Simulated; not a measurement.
The calculation used an electronic-structure code, DFT PBE, scalar-relativistic, plane waves, PAW. Settings: cutoff 420 eV, Γ-centred meshes spaced at most about 0.3 Å⁻¹, and about 0.25 Å⁻¹ or finer for metals (2π included), Gaussian smearing. No spin polarisation.

All energies are static (0 K, no zero-point motion).

Two forms of AlBW were relaxed alike.

1.

```
CELL_PARAMETERS angstrom
1.60989 -6.99641 0.00000
1.60989 6.99641 0.00000
0.00000 0.00000 3.12207
ATOMIC_POSITIONS crystal
Al 0.69990 0.30010 0.25000
Al 0.30010 0.69990 0.75000
B 0.53406 0.46594 0.25000
B 0.46594 0.53406 0.75000
W 0.09016 0.90983 0.75000
W 0.90983 0.09016 0.25000
```

2.

```
CELL_PARAMETERS angstrom
3.09697 0.00000 0.00000
-1.54848 2.68205 0.00000
0.00000 0.00000 9.38143
ATOMIC_POSITIONS crystal
Al 0.00000 0.00000 0.36857
Al 0.00000 0.00000 0.63143
B 0.66667 0.33333 0.00000
B 0.33333 0.66667 0.50000
W 0.33333 0.66667 0.14730
W 0.33333 0.66667 0.85270
```

Question: Which would you expect to be lower, and how large is the difference?

Answer: Cell 1 is lower, by 0.56 eV/atom. Cell 1 has space group Cmcm (No. 63), 11.7 Å³/atom and no gap on its mesh; cell 2 has space group P-6m2 (No. 187), 13.0 Å³/atom and no gap. Counting B atoms around Al and W (those within 1.25 times the shortest such distance or 1.15 times the sum of covalent radii), cell 1 has Al 1, W 6 and cell 2 has Al 3, W 3. Cell 1 holds B–B chains (shortest 1.83 Å); in cell 2 the shortest B–B distance is 3.10 Å. The denser one is the lower, and pressure would at first widen the difference. Origin: cell 1, reached from a cell as deposited in COD, among other starts; cell 2, invented. Shaken at random and relaxed again, cell 1 came back. Checks on cell 1: no imaginary mode at Γ (other wave vectors untested).

Spin–orbit coupling, which can matter for W, is left out. Cells without such a test can be saddle points.
